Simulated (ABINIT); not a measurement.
# TiS2 (P1) in ABINIT: convergence with k mesh

Aim: find how far k mesh must go before the results for TiS2 settle, at PBE. This setting moves, with any that are tied to it; all else stays.

All numbers are computed with ABINIT 10.8.3 (patched build); they aren't measurements. Logs are shortened: lines on timing, memory, paths and dates and some standing lists are left out, and cuts for length are marked. The log counts tension as positive stress, the text compression.

## (1) The cell of the first run

The typed cell holds 3 atoms: a = 3.412 Å, b = 3.412 Å, c = 5.695 Å, α = 90.00°, β = 90.00°, γ = 120.00°.

The cell isn't the ideal one: atoms moved at random, drawn with an rms of 0.05 Å.

## (2) With k mesh 1 × 1 × 1

File run.abi:

```
# Pseudopotentials
pp_dirpath "./"
pseudos "22_Ti_12_2.0_2.8_pbe_n_v1.0.psp8, 16_S_6_1.8_1.9_pbe_n_v1.0.psp8"

# Structure
acell 6.4477455372 6.4477455372 10.7619902797
rprim
     1.0000000000     0.0000000000     0.0000000000
    -0.5000000000     0.8660254038     0.0000000000
     0.0000000000     0.0000000000     1.0000000000
ntypat 2
znucl 22 16
natom 3
typat 1 2 2
xcart
     0.1235388045    -0.0152329104    -0.0024106858
     3.2437221532     1.8574937219     8.0656704731
     0.0648997827     3.6827403552     2.7500867101
chkprim 0
chksymtnons 0
tolsym 1.0e-6

# Plane-wave basis
ecut 30.0

# k points
kptopt 1
ngkpt 1 1 1
nshiftk 1
shiftk 0.0 0.0 0.0

# Exchange and correlation
ixc 11

# Bands and occupations
nband 16
occopt 4
tsmear 0.1 eV

# SCF cycle
nstep 100
tolvrs 1.0e-10

# Output
iomode 3
prtwf 0
prtden 0
prteig 0
prtebands 0
enunit 2
prtvol 2
```

Potentials or basis: SPMS NC PBE v1.0.

Run with:

```bash
abinit run.abi > log 2>&1
```

run.abo:

```text
.Version 10.8.3 of ABINIT
 Symmetries : space group P1 (#  1); Bravais aP (primitive triclinic)
================================================================================
 Values of the parameters that define the memory need of the present run
     intxc =       0    ionmov =       0      iscf =       7    lmnmax =       6
     lnmax =       6     mgfft =      54  mpssoang =       3    mqgrid =    3001
     natom =       3  nloc_mem =       1    nspden =       1   nspinor =       1
    nsppol =       1      nsym =       1    n1xccc =    2501    ntypat =       2
    occopt =       4   xclevel =       2
       mpw =        1511          nfft =       55296          nkpt =           1
================================================================================
================================================================================

--------------------------------------------------------------------------------
------------- Echo of variables that govern the present computation ------------
--------------------------------------------------------------------------------
 -outvars: echo values of preprocessed input variables --------
            acell      6.4477455372E+00  6.4477455372E+00  1.0761990280E+01 Bohr
              amu      4.78800000E+01  3.20660000E+01
          chkprim           0
      chksymtnons           0
             ecut      3.00000000E+01 Hartree
           enunit           2
              ixc          11
         kptrlatt        1    0    0      0    1    0      0    0    1
          kptrlen      6.44774554E+00
            natom           3
            nband          16
            ngfft          32      32      54
             nkpt           1
            nstep         100
             nsym           1
           ntypat           2
           occopt           4
           prtden           0
        prtebands           0
           prteig           0
           prtvol           2
            prtwf           0
            rprim      1.0000000000E+00  0.0000000000E+00  0.0000000000E+00
                      -5.0000000000E-01  8.6602540380E-01  0.0000000000E+00
                       0.0000000000E+00  0.0000000000E+00  1.0000000000E+00
          spgroup           1
           tolsym      1.00000000E-06
           tolvrs      1.00000000E-10
           tsmear      3.67493222E-03 Hartree
            typat      1  2  2
           xangst      6.5373919959E-02 -8.0609090339E-03 -1.2756799871E-03
                       1.7165038408E+00  9.8294334636E-01  4.2681690021E+00
                       3.4343485974E-02  1.9488222683E+00  1.4552832140E+00
            xcart      1.2353880450E-01 -1.5232910400E-02 -2.4106858000E-03
                       3.2437221532E+00  1.8574937219E+00  8.0656704731E+00
                       6.4899782700E-02  3.6827403552E+00  2.7500867101E+00
             xred      1.7796000000E-02 -2.7280000022E-03 -2.2399999790E-04
                       6.6940399999E-01  3.3265100000E-01  7.4945900001E-01
                       3.3982899999E-01  6.5952699998E-01  2.5553700000E-01
            znucl       22.00000   16.00000

[... 132 lines left out ...]
    2       0.468754244040     -0.194380189235     -1.000166942428
    3       0.483951105318     -0.214156233881      0.783137045935

 cartesian coordinates (angstrom) at end:
    1      0.06537391995925    -0.00806090903394    -0.00127567998714
    2      1.71650384081015     0.98294334635803     4.26816900212216
    3      0.03434348597410     1.94882226832256     1.45528321400484

 cartesian forces (hartree/bohr) at end:
    1      0.14775758328036     0.01214556552010    -0.02016629559317
    2     -0.07270032847115    -0.00716320245543     0.09293510835481
    3     -0.07505725480921    -0.00498236306466    -0.07276881276164
 frms,max,avg= 7.2505783E-02 1.4775758E-01  -1.591E-07  3.143E-07  1.948E-08 h/b

 cartesian forces (eV/Angstrom) at end:
    1      7.59800042273412     0.62455009013611    -1.03699261344253
    2     -3.73840119872991    -0.36834668025967     4.77891541598136
    3     -3.85959922400421    -0.25620340987643    -3.74192280253883
 frms,max,avg= 3.7283973E+00 7.5980004E+00  -8.179E-06  1.616E-05  1.002E-06 e/A
 length scales=  6.447745537200  6.447745537200 10.761990279700 bohr
              =  3.411999997673  3.411999997673  5.694999996113 angstroms
 Fermi (or HOMO) energy (hartree) =   0.23376   Average Vxc (hartree)=  -0.36170
 Eigenvalues (hartree) for nkpt=   1  k points:
 kpt#   1, nband= 16, wtk=  1.00000, kpt=  0.0000  0.0000  0.0000 (reduced coord)
  -1.89717   -1.03735   -1.01547   -1.01390   -0.27857   -0.21571    0.02363    0.12509
   0.12657    0.22351    0.22441    0.23092    0.23999    0.24087    0.24216    0.34362
      occupation numbers for kpt#   1
   2.00000    2.00000    2.00000    2.00000    2.00000    2.00000    2.00000    2.00000
   2.00000    2.00154    2.00486    1.98134    0.00511    0.00478    0.00237    0.00000
 Fermi (or HOMO) energy (eV) =   6.36086   Average Vxc (eV)=  -9.84245
 Eigenvalues (   eV  ) for nkpt=   1  k points:
 kpt#   1, nband= 16, wtk=  1.00000, kpt=  0.0000  0.0000  0.0000 (reduced coord)
 -51.62451  -28.22771  -27.63246  -27.58970   -7.58029   -5.86964    0.64312    3.40383
   3.44402    6.08188    6.10658    6.28373    6.53040    6.55431    6.58945    9.35036
 Total charge density [el/Bohr^3]
)     Maximum=    1.2462E+00  at reduced coord.    0.9688    0.0313    0.9630
)Next maximum=    1.2458E+00  at reduced coord.    0.9688    0.9063    0.9630
)     Minimum=    2.4519E-03  at reduced coord.    0.0000    0.0000    0.5000
)Next minimum=    2.4627E-03  at reduced coord.    0.0000    0.0000    0.5185
   Integrated=    2.4000E+01

--- !EnergyTerms
iteration_state     : {dtset: 1, }
comment             : Components of total free energy in Hartree
kinetic             :  3.04200464409844E+01
hartree             :  2.31801663601415E+01
xc                  : -1.50119832429054E+01
Ewald energy        : -5.13500402899395E+01
psp_core            :  2.24928755488721E+00
local_psp           : -6.81105552229647E+01
non_local_psp       : -1.78999493351794E+00
internal            : -8.04130733333144E+01
'-kT*entropy'       :  3.63375318399664E-04
total_energy        : -8.04127099579960E+01
total_energy_eV     : -2.18814130975307E+03
band_energy         : -9.00800151600078E+00
...

 Cartesian components of stress tensor (hartree/bohr^3)
  sigma(1 1)= -1.68507902E-03  sigma(3 2)= -1.06325651E-05
  sigma(2 2)= -1.67664624E-03  sigma(3 1)=  3.74734795E-05
  sigma(3 3)= -3.88926692E-04  sigma(2 1)= -5.64215565E-06

-Cartesian components of stress tensor (GPa)         [Pressure=  3.6783E+01 GPa]
- sigma(1 1)= -4.95767364E+01  sigma(3 2)= -3.12820867E-01
- sigma(2 2)= -4.93286355E+01  sigma(3 1)=  1.10250783E+00
- sigma(3 3)= -1.14426183E+01  sigma(2 1)= -1.65997950E-01

== END DATASET(S) ==============================================================
================================================================================

 -outvars: echo values of variables after computation  --------
            acell      6.4477455372E+00  6.4477455372E+00  1.0761990280E+01 Bohr
           etotal     -8.0412709958E+01
            fcart      1.4775758328E-01  1.2145565520E-02 -2.0166295593E-02
                      -7.2700328471E-02 -7.1632024554E-03  9.2935108355E-02
                      -7.5057254809E-02 -4.9823630647E-03 -7.2768812762E-02
            rprim      1.0000000000E+00  0.0000000000E+00  0.0000000000E+00
                      -5.0000000000E-01  8.6602540380E-01  0.0000000000E+00
                       0.0000000000E+00  0.0000000000E+00  1.0000000000E+00
           strten     -1.6850790209E-03 -1.6766462433E-03 -3.8892669157E-04
                      -1.0632565150E-05  3.7473479474E-05 -5.6421556470E-06
           xangst      6.5373919959E-02 -8.0609090339E-03 -1.2756799871E-03
                       1.7165038408E+00  9.8294334636E-01  4.2681690021E+00
                       3.4343485974E-02  1.9488222683E+00  1.4552832140E+00
             xred      1.7796000000E-02 -2.7280000022E-03 -2.2399999790E-04
                       6.6940399999E-01  3.3265100000E-01  7.4945900001E-01
                       3.3982899999E-01  6.5952699998E-01  2.5553700000E-01
 Calculation completed.
```

Wall time 2.1 s (1 thread of Arm Neoverse V2, shared host); peak memory 0.06 GiB.

What came out:

```
Free energy                                           : -2188.1413 eV
Pressure                                              : 36.8 GPa
Largest force                                         : 7.694 eV/Å
Valence electrons inside the program's atomic spheres : Ti 9.49; S 4.13, 4.14
```

## (3) With k mesh 2 × 2 × 1

Edit run.abi of step 2 so:

```diff
@@ -27,3 +27,3 @@
 kptopt 1
-ngkpt 1 1 1
+ngkpt 2 2 1
 nshiftk 1
```

Potentials or basis: SPMS NC PBE v1.0.

Run with:

```bash
abinit run.abi > log 2>&1
```

Run time: 4.7 s. Hardware: 1 thread of Arm Neoverse V2, shared host; peak memory 0.07 GiB.

Results (log left out):

```
Free energy                                           : -2197.9938 eV
Pressure                                              : 3.2 GPa
Largest force                                         : 1.551 eV/Å
Valence electrons inside the program's atomic spheres : Ti 9.41; S 3.93, 3.94
```

## (4) With k mesh 3 × 3 × 2

Edit run.abi of step 3 so:

```diff
@@ -27,3 +27,3 @@
 kptopt 1
-ngkpt 2 2 1
+ngkpt 3 3 2
 nshiftk 1
```

Run with:

```bash
abinit run.abi > log 2>&1
```

Run time: 16 s. Hardware: 1 thread of Arm Neoverse V2, shared host; peak memory 0.07 GiB.

It converged, with:

```
Free energy                                           : -2198.8960 eV
Pressure                                              : 1.0 GPa
Largest force                                         : 0.723 eV/Å
Band gap on the k mesh                                : 0.09 eV, indirect (least direct gap 0.43 eV)
Valence electrons inside the program's atomic spheres : Ti 9.41; S 3.92
```

## (5) With k mesh 4 × 4 × 2

Edit run.abi of step 4 so:

```diff
@@ -27,3 +27,3 @@
 kptopt 1
-ngkpt 3 3 2
+ngkpt 4 4 2
 nshiftk 1
```

Run with:

```bash
abinit run.abi > log 2>&1
```

Run time: 25 s. Hardware: 1 thread of Arm Neoverse V2, shared host; peak memory 0.07 GiB.

The run converged. Its results:

| Quantity | Value |
| --- | --- |
| Free energy | -2199.0827 eV |
| Pressure | -0.3 GPa |
| Largest force | 0.382 eV/Å |
| Band gap on the k mesh | none (metal or under the smearing width) |
| Valence electrons inside the program's atomic spheres | Ti 9.41; S 3.91 |

## (6) With k mesh 4 × 4 × 3

Edit run.abi of step 5 so:

```diff
@@ -27,3 +27,3 @@
 kptopt 1
-ngkpt 4 4 2
+ngkpt 4 4 3
 nshiftk 1
```

Potentials or basis: SPMS NC PBE v1.0.

Run with:

```bash
abinit run.abi > log 2>&1
```

It took 38 s on 1 thread of Arm Neoverse V2, shared host; peak memory 0.08 GiB.

Results (log left out):

```yaml
Free_energy: -2199.0829 eV
Pressure: 0.0 GPa
Largest_force: 0.455 eV/Å
Band_gap_on_the_k_mesh: none (metal or under the smearing width)
Valence_electrons_inside_the_program's_atomic_spheres: Ti 9.41; S 3.92, 3.91
```

## (7) With k mesh 5 × 5 × 3

Edit run.abi of step 6 so:

```diff
@@ -27,3 +27,3 @@
 kptopt 1
-ngkpt 4 4 3
+ngkpt 5 5 3
 nshiftk 1
```

Run with:

```bash
abinit run.abi > log 2>&1
```

Wall time 57 s (1 thread of Arm Neoverse V2, shared host); peak memory 0.09 GiB.

Results (log left out):

```
Free energy                                           : -2199.1508 eV
Pressure                                              : -0.3 GPa
Largest force                                         : 0.453 eV/Å
Band gap on the k mesh                                : none (metal or under the smearing width)
Valence electrons inside the program's atomic spheres : Ti 9.41; S 3.91
```

## (8) With k mesh 6 × 6 × 4

Edit run.abi of step 7 so:

```diff
@@ -27,3 +27,3 @@
 kptopt 1
-ngkpt 5 5 3
+ngkpt 6 6 4
 nshiftk 1
```

Run with:

```bash
abinit run.abi > log 2>&1
```

Wall time 2 min (1 thread of Arm Neoverse V2, shared host); peak memory 0.12 GiB.

The run converged. Its results:

| Property | Result |
| --- | --- |
| Free energy | -2199.1826 eV |
| Pressure | -0.4 GPa |
| Largest force | 0.452 eV/Å |
| Band gap on the k mesh | none (metal or under the smearing width) |
| Valence electrons inside the program's atomic spheres | Ti 9.41; S 3.91 |

## (9) With k mesh 8 × 8 × 4

Edit run.abi of step 8 so:

```diff
@@ -27,3 +27,3 @@
 kptopt 1
-ngkpt 6 6 4
+ngkpt 8 8 4
 nshiftk 1
@@ -50,2 +50 @@
 enunit 2
-prtvol 2
```

Potentials or basis: SPMS NC PBE v1.0.

Run with:

```bash
abinit run.abi > log 2>&1
```

It took 3.2 min on 1 thread of Arm Neoverse V2, shared host; peak memory 0.16 GiB.

The run converged. Its results:

```yaml
Free_energy: -2199.2001 eV
Pressure: -0.5 GPa
Largest_force: 0.454 eV/Å
Band_gap_on_the_k_mesh: none (metal or under the smearing width)
Valence_electrons_inside_the_program's_atomic_spheres: Ti 9.41; S 3.91
```

## (10) Result

```csv
k mesh,energy less the tightest run (meV/atom),pressure (GPa),largest force (eV/Å),SCF cycles,CPU time (s),peak memory (GiB)
1 × 1 × 1,3686.28,36.78,7.694,20,2.1,0.06
2 × 2 × 1,402.12,3.20,1.551,17,4.7,0.07
3 × 3 × 2,101.39,1.00,0.723,15,16,0.07
4 × 4 × 2,39.16,-0.29,0.382,14,25,0.07
4 × 4 × 3,39.09,-0.03,0.455,14,38,0.08
5 × 5 × 3,16.46,-0.27,0.453,14,57,0.09
6 × 6 × 4,5.84,-0.42,0.452,15,120,0.12
8 × 8 × 4,0.00,-0.47,0.454,14,190,0.16
```

Against the tightest run, the pressure stays within 0.1 GPa from 6 × 6 × 4 on; the largest force stays within 0.005 eV/Å from 4 × 4 × 3 on. Not settled before the last step: the energy (to 1 meV/atom). Meshes of other sizes hit other points, so gaps and Fermi surfaces needn't settle smoothly. The tightest run that finished is the yardstick and may itself not be fully converged.
